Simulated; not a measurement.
## AlCr2B2: do energies and stresses tell the same story?

Theory: DFT PBE, scalar-relativistic, plane waves, PAW.

Settings: cutoff 420 eV, Γ-centred mesh 12×12×12 on the computed 5-atom cell, Gaussian smearing of 0.10 eV; no spin polarisation.

Relaxed cell: Cmmm, a = 2.922 Å, b = 11.049 Å, c = 2.932 Å, α = 90.00°, β = 90.00°, γ = 90.00°, 5 atoms in the primitive cell. Whether it is the stable form of this composition wasn't checked.

Energies at zero smearing and pressures from the stress tensor, at volumes with shape and atoms relaxed:
```
V (Å³/atom) E − E(first) (meV/atom) P (GPa)
      8.332                     0.00    38.09
      8.616                   -56.70    26.22
      8.900                   -93.92    16.08
      9.184                  -114.50     7.41
      9.468                  -120.87     0.02
      9.753                  -115.12    -6.29
     10.037                   -99.03   -11.65
     10.415                   -64.15   -17.55
```

Problem. Check P = −dE/dV between neighbouring volumes, and get the bulk modulus from the pressures alone.

Solution. With 1 eV/Å³ = 160.2 GPa:
```json
{"middle V (Å³/atom)": "8.474", "−ΔE/ΔV (GPa)": "31.981", "mean P (GPa)": "32.152"}
{"middle V (Å³/atom)": "8.758", "−ΔE/ΔV (GPa)": "20.993", "mean P (GPa)": "21.146"}
{"middle V (Å³/atom)": "9.042", "−ΔE/ΔV (GPa)": "11.609", "mean P (GPa)": "11.743"}
{"middle V (Å³/atom)": "9.326", "−ΔE/ΔV (GPa)": "3.594", "mean P (GPa)": "3.714"}
{"middle V (Å³/atom)": "9.611", "−ΔE/ΔV (GPa)": "-3.247", "mean P (GPa)": "-3.136"}
{"middle V (Å³/atom)": "9.895", "−ΔE/ΔV (GPa)": "-9.076", "mean P (GPa)": "-8.971"}
{"middle V (Å³/atom)": "10.226", "−ΔE/ΔV (GPa)": "-14.754", "mean P (GPa)": "-14.603"}
```

The two differ by 0.17 GPa at most. The mean of two end pressures misses the average over a step by about ΔV² P″/12, up to 0.15 GPa here; with that taken off 0.04 GPa remains. The stress is the derivative of the free energy, not of the energy at zero smearing, and with free energies 0.00 GPa remains. Around V = 9.468 Å³/atom, the two neighbours give B = −V ΔP/ΔV = 9.468 × 13.70 / 0.568 = 228.3 GPa, against B0 = 227.0 GPa from the Birch–Murnaghan fit of the energies.

A ferromagnetic start lost its moments in a first run, so spin was left out; other magnetic orders weren't tried.

Cost: 9 runs of about 10 core-minutes in all, on Intel Xeon 6975P-C (Granite Rapids) (shared hosts).